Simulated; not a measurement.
Write the native input for the program that does the following.

| Item | Value |
| --- | --- |
| Task | band structure |
| Functional | PBEsol |
| Potentials or basis | all-electron LAPW, relativistic spinors |
| Cutoff | 247 eV (chosen from the basis error) |
| Basis error allowed | 0.001 eV/atom |
| k mesh | 7 × 7 × 7 |
| Occupations | fermi-dirac, width 0.05 eV |
| Spin | spin-orbit coupling, no magnetisation |

AlIr:

```
Ir Al
1.0
     2.99455    0.00000    0.00000
     0.00000    2.99455    0.00000
     0.00000    0.00000    2.99455
Ir Al
1 1
Direct
  0.50000 0.50000 0.50000
  0.00000 0.00000 0.00000
```

The cell comes from a database or a generator and needn't be the stable form of this composition.

These files were run (other wordings do the same):

input.yaml

```yaml
crystal:
  lattice:
    - [2.99455485, 0.0, 0.0]
    - [0.0, 2.99455485, 0.0]
    - [0.0, 0.0, 2.99455485]
  atoms:
    - { symbol: Ir, position: [0.5, 0.5, 0.5] }
    - { symbol: Al, position: [0.0, 0.0, 0.0] }
kpoints:
  mp_grid: { grid: [7, 7, 7] }
  band_path:
    path:
      - [0.0, 0.0, 0.0]
      - [0.0, 0.5, 0.0]
      - [0.5, 0.5, 0.0]
      - [0.0, 0.0, 0.0]
      - [0.5, 0.5, 0.5]
      - [0.0, 0.5, 0.0]
    npoints: 10
scf:
  occupations: { method: fermi_dirac, width: 0.05 }
hamiltonian:
  xc: pbesol
  pseudopotentials: { kind: all_electron, lapw: { basis_error: 0.001 } }
magnetization:
  noncollinear: true
  spin_orbit: true
output:
  forces: true
  stress: true
  eigenvalues: true
```

Potentials or basis: all-electron LAPW, relativistic spinors.

Launch:

```sh
$ dft run input.yaml --threads 1 --pin off --max-ram 3072MiB --backend cpu --events-out ev --progress --plain --runs-dir out
```

It gave:

| Item | Value |
| --- | --- |
| Pressure | -1.5 GPa |
| Band gap along the path | none (metal or under the smearing width) |

Caveat: the k mesh is thin for a metal, which can move the energy by tens of meV per atom.

Wall time 110 s on 1 thread of Arm Neoverse V1, with other jobs on the host, peak memory 0.47 GiB.
